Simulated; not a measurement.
Crystal: Cu3Pd.

```
CELL_PARAMETERS angstrom
3.69000 0.00000 0.00000
0.00000 3.69000 0.00000
0.00000 0.00000 3.69000
ATOMIC_POSITIONS crystal
Pd 0.00000 0.00000 0.00000
Cu 0.50000 0.50000 0.00000
Cu 0.50000 0.00000 0.50000
Cu 0.00000 0.50000 0.50000
```

```yaml
Program: an electronic-structure code
Task: single point
Functional: PBE
Potentials_or_basis: all-electron LAPW, scalar-relativistic
Cutoff: 291 eV (chosen from the basis error)
Basis_error_allowed: 0.001 eV/atom
k_mesh: 7 × 7 × 7
Occupations: fermi-dirac, width 0.05 eV
Spin: no spin polarisation
```

On this cell: pressure 4.0 GPa; largest force zero by symmetry; band gap on the k mesh none (metal or under the smearing width).

The same run follows on a disturbed copy (atoms moved at random, drawn with an rms of 0.05 Å):

```
CELL_PARAMETERS angstrom
3.69000 0.00000 0.00000
0.00000 3.69000 0.00000
0.00000 0.00000 3.69000
ATOMIC_POSITIONS crystal
Pd 0.99602 0.00805 0.00156
Cu 0.50065 0.50391 0.00011
Cu 0.48824 0.99685 0.49479
Cu 0.99401 0.48020 0.49675
```

**Question.** What changes?

**Answer.** The energy (extrapolated to zero smearing) moves by +10.4 meV/atom; pressure 4.4 GPa; largest force 0.709 eV/Å; band gap on the k mesh none (metal or under the smearing width).

Forces on the atoms (eV/Å):
```
Pd  -0.060 -0.624 -0.233
Cu  -0.146  0.030 -0.084
Cu   0.201 -0.102  0.183
Cu   0.004  0.696  0.134
```

Stress tensor (GPa, compression positive):
```
 4.21 -0.14  0.08
-0.14  4.39  0.20
 0.08  0.20  4.73
```

Cost: of two timed runs behind this (PBE single point; inputs of 4 atoms), the shorter needed 15 s of wall time and the longer 4.6 min, on 2 threads of Arm Neoverse V1. Launch command: `dft run input.yaml --threads 2 --pin off --max-ram 6144MiB --backend cpu --events-out ev --progress --plain --runs-dir out`. The hosts were shared, so the times are rough. The program was a development build.
